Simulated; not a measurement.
Input and output of a one-shot G0W0 calculation on a 4-atom cell of Zn2SeS (R3m) from a materials database (G0W0@PBE with 317 empty bands, a screening cutoff of 140 eV and a 4×4×4 mesh). The geometry is the r2SCAN minimum.

Input file:
```yaml
crystal:
  lattice:
    - [1.9539220139, 1.1280974007, 6.3872668826]
    - [-1.9539220139, 1.1280974007, 6.3872668826]
    - [0.0, -2.2561948014, 6.3872668826]
  atoms:
    - { symbol: Zn, position: [0.0037738626, 0.0037738626, 0.0037738626] }
    - { symbol: Zn, position: [0.4963944496, 0.4963944496, 0.4963944496] }
    - { symbol: Se, position: [0.624441102, 0.624441102, 0.624441102] }
    - { symbol: S, position: [0.1253895859, 0.1253895859, 0.1253895859] }
kpoints:
  mp_grid: { grid: [4, 4, 4] }
hamiltonian:
  xc: pbe
scf:
  occupations: { method: fixed }
gw:
  n_empty_bands: 317
  ecut_chi: 140
  qp_bands: [v2, c2]
  qp_kpoints: band_edges
  screening: { model: contour_deformation }
```

Command: `dft run input.yaml --threads 2 --pin off --max-ram 3686MiB --backend cpu --events-out ev --progress --plain --runs-dir out`.

Task: What wall time did it need on 2 threads of Intel(R) Xeon(R) 6975P-C (Granite Rapids) (shared host), load about 0.3 per core, and what peak of host memory did it reach?

Result: About 2.8 min, with a peak of 1 GiB.

What the program printed (shortened):
```
Functional definition: PBE
Crystal: 4 atoms, lattice volume = 84.473 Å³
Basis set: ecut = 420 eV, 1701 PW (Γ)
Bands: 28, of which v1, the nominal top of the filled ones, is band 23 counted from 1 (22 counted from 0)
Symmetry: 6 space group operations
Space group: R3m (ITA 160)
k-points: 13 of 64 (time reversal used)
preconditioner: auto → Resta (q_TF=auto, 2.465 Å⁻¹)  ε∞=5.9  [insulator: Δε(μ)=1.481 eV  ℏωp=24.2 eV]
SCF 1 converged in 7 iterations: F = -13012.142874 eV  dr2 = 2.60e-8
SCF converged after 7 iterations
Free energy (F): -13012.142874 eV
Fermi energy:    6.567659 eV
--- Per-component energies (eV) ---
  E_band       = -374.099907
  E_kinetic    = 488.956765
  E_local      = -6653.195665
  E_nonlocal   = 661.011574
  E_hartree    = 2999.746798
  E_xc         = -476.090715
  E_vxc        = -290.097927
  E_paw        = -6167.792695
  E_vpaw       = -580.268781
  E_ewald      = -3864.777664
--- G₀W₀: contour deformation, 7 samples at zero and on the imaginary axis and 1 off it, 64 q-points, 317 empty bands' worth ---
    ik  band        ε_KS         Σx   Σc(E_QP)       V_xc       Z   E_QP_lin       E_QP  E_QP is
     0    22      6.5677   -22.1481     2.2865   -18.9899  0.7672     5.6781     5.6960  root
     0    23      6.5677   -22.1481     2.2865   -18.9899  0.7672     5.6781     5.6960  root
     0    24      8.0440    -9.3786    -3.9555   -13.5812  0.7932     8.2921     8.2912  root
     0    25      9.3890    -8.8009    -4.1791   -13.2982  0.7911     9.7090     9.7072  root
     3    22      5.9076   -21.7370     2.3578   -18.5186  0.7621     5.0295     5.0470  root
     3    23      6.0366   -21.4712     2.3709   -18.2065  0.7639     5.1229     5.1427  root
     3    24      9.4578    -8.9381    -4.1540   -13.3958  0.7880     9.7631     9.7615  root
     3    25     10.4473    -8.1664    -4.1098   -12.4993  0.7888    10.6712    10.6703  root
     6    22      5.5341   -20.9887     2.3949   -17.7085  0.7606     4.6294     4.6489  root
     6    23      5.6138   -20.9019     2.4513   -17.5390  0.7608     4.6806     4.7022  root
     6    24      9.2913    -8.7785    -4.0655   -13.1281  0.7917     9.5767     9.5754  root
     6    25      9.5674    -7.3991    -3.6652   -11.0826  0.7999     9.5856     9.5856  root
     7    22      6.4567   -21.7887     2.2781   -18.6282  0.7673     5.5555     5.5743  root
     7    23      6.4567   -21.7887     2.2781   -18.6282  0.7673     5.5555     5.5743  root
     7    24      8.8717    -9.6636    -3.9969   -13.9176  0.7849     9.1298     9.1287  root
     7    25      9.5362    -8.9842    -4.1774   -13.4783  0.7906     9.8547     9.8530  root
    11    22      4.6523   -20.2908     2.7278   -16.6494  0.7496     3.7148     3.7387  root
    11    23      4.9463   -19.8815     2.4557   -16.4916  0.7583     3.9882     4.0122  root
    11    24     10.3469    -8.3484    -4.0227   -12.5938  0.7901    10.5704    10.5696  root
    11    25     10.4810    -8.2122    -4.0280   -12.4347  0.7903    10.6761    10.6754  root
    12    22      6.3309   -21.3050     2.2582   -18.1491  0.7678     5.4131     5.4331  root
    12    23      6.3309   -21.3050     2.2582   -18.1491  0.7678     5.4131     5.4331  root
    12    24      9.2517    -8.6014    -4.2953   -13.2161  0.7841     9.5730     9.5711  root
    12    25      9.7749    -8.9884    -4.2443   -13.5568  0.7889    10.1008    10.0990  root
```

The points are ik 0 = (0, 0, 0) (Γ), ik 3 = (0, 1/4, 1/4), ik 6 = (0, -1/2, -1/2), ik 7 = (1/4, 1/4, 1/4), ik 11 = (1/4, -1/2, -1/4), ik 12 = (-1/2, -1/2, -1/2); band 23 is the last filled one.

Over the mesh points the PBE gap of 1.48 eV becomes a quasiparticle gap of 2.60 eV (direct at Γ), a change of +1.12 eV. Renormalisation factors Z lie between 0.75 and 0.80. No extrapolation in bands, cutoff or mesh was made for G0W0.

Spin-unpolarised throughout; all numbers are computed.

The runs are scalar-relativistic, without spin-orbit coupling.

With a shallow d shell on the cation, G0W0 converges slowly in bands and cutoff, so these values are in doubt.
